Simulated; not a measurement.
## Calculated ¹¹⁹Sn Mössbauer parameters for SnS₂

Cell: a Materials Project structure (computed, not necessarily an observed phase).

Space group Fd-3m:1 (No. 227); a = 10.4316 Å.

```
site  Wyckoff  site symmetry       x       y       z
  Sn      16c           .-3m  0.6250  0.3750  0.8750
   S      32e            .3m  0.3780  0.6220  0.1220
```

One atom of each set is listed; the run and its k-mesh use a cell of 12 atoms with edges of 7.38, 7.38, 7.38 Å.

Level of theory: DFT, PBE, plane waves and PAW, scalar-relativistic, 420 eV cutoff, Γ-centred 5×5×5 k-points, Fermi–Dirac smearing 0.02 eV.

Isomer shifts (against SnO₂) follow from the electron density at the nucleus, δ = α(ρ − ρ₀), with α = 0.099 mm s⁻¹ a₀³ and ρ₀ = 183191.44 a₀⁻³ from a line fitted to 8 measured compounds at this level of theory (rms miss 0.12 mm/s). ΔE_Q = ½eQV_zz(1 + η²/3)^½ with Q = -0.132 b for the 23.9 keV state.

(1) Where do the absorption lines lie?

## Answers

(1) Sn (4 atoms a cell): δ = 1.04, |ΔE_Q| = 0.10 mm/s, a doublet too narrow to resolve, seen as one line at 1.04 mm/s.

Without spin–orbit coupling (the program notes it for Sn) the gradients can shift by some per cent, and by up to a factor of two, as the program warns.

Run time: the run behind this (12 atoms in its input) needed 17 s of wall time on one thread of Arm Neoverse V2. The command was `dft run input.yaml --threads 1 --pin off --max-ram 2560MiB --backend cpu --events-out ev --progress --plain --runs-dir out`. The host was shared, and the program was a development build.
